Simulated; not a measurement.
NiPt: convergence with k mesh

NiPt:

```
Pt Ni
1.0
     2.70994    0.00000    0.00000
     0.00000    2.70994    0.00000
     0.00000    0.00000    3.57832
Pt Ni
1 1
Direct
  0.00000 0.00000 0.00000
  0.50000 0.50000 0.50000
```

The cell comes from a database or a generator and needn't be the stable form of this composition.

| Quantity | Value |
| --- | --- |
| Program | unnamed code |
| Task | convergence study |
| Functional | PBEsol |
| Potentials or basis | built-in PAW |
| Cutoff | 420 eV (not typed: the program's choice for these potentials) |
| k mesh | 3 × 3 × 2 |
| Occupations | gaussian, width 0.1 eV |
| Spin | non-collinear spin, ferromagnetic start, spin-orbit coupling |
| Starting moments | [[0.0, 0.0, 0.0], [1.0, 0.0, 0.0]] μB |

These are the settings of the first run; the series varies k mesh, with any setting tied to it.

Hardware: 2 threads of Arm Neoverse V1, with other jobs on the host.

Task: The values tried are 3 × 3 × 2, 4 × 4 × 3, 5 × 5 × 4, 6 × 6 × 4, 7 × 7 × 6, 9 × 9 × 7, 11 × 11 × 8, 13 × 13 × 10, 16 × 16 × 12, loosest first. From which on does the pressure stay within 0.1 GPa of the tightest run that finished?

Result: From 11 × 11 × 8 on.

```
      k mesh  energy less the tightest run, at zero smearing (meV/atom)  pressure (GPa)  absolute moment (μB)  SCF cycles  CPU time (s)  peak memory (GiB)
   3 × 3 × 2                                                     165.70           -0.51                  1.84          52            32                0.4
   4 × 4 × 3                                                     -53.43           -8.24                  0.48          18            16               0.43
   5 × 5 × 4                                                      59.88           -4.32                  1.31          17            20               0.45
   6 × 6 × 4                                                     -10.41           -6.71                  0.88          20            36               0.49
   7 × 7 × 6                                                       5.30           -6.19                  0.95          18            45               0.52
   9 × 9 × 7                                                      -4.70           -6.58                  0.84          18            62               0.57
 11 × 11 × 8                                                      -1.09           -6.24                  0.94          17           100               0.68
13 × 13 × 10                                                      -0.81           -6.11                  0.99          17           160               0.86
16 × 16 × 12                                                       0.00           -6.19                  0.95          18           340                1.3
```

Against the tightest run, the energy stays within 1 meV/atom from 13 × 13 × 10 on. Not settled before the last step: the absolute moment (to 0.02 μB). Meshes of other sizes hit other points, so gaps and Fermi surfaces needn't settle smoothly. The tightest run that finished is the yardstick and may itself not be fully converged.

Caveat, for the tightest run too: the PAW data sets come from PBE, with cores solved anew for the run's functional, which leaves a small shift of forces and pressure; the thresholds are loose for stress.
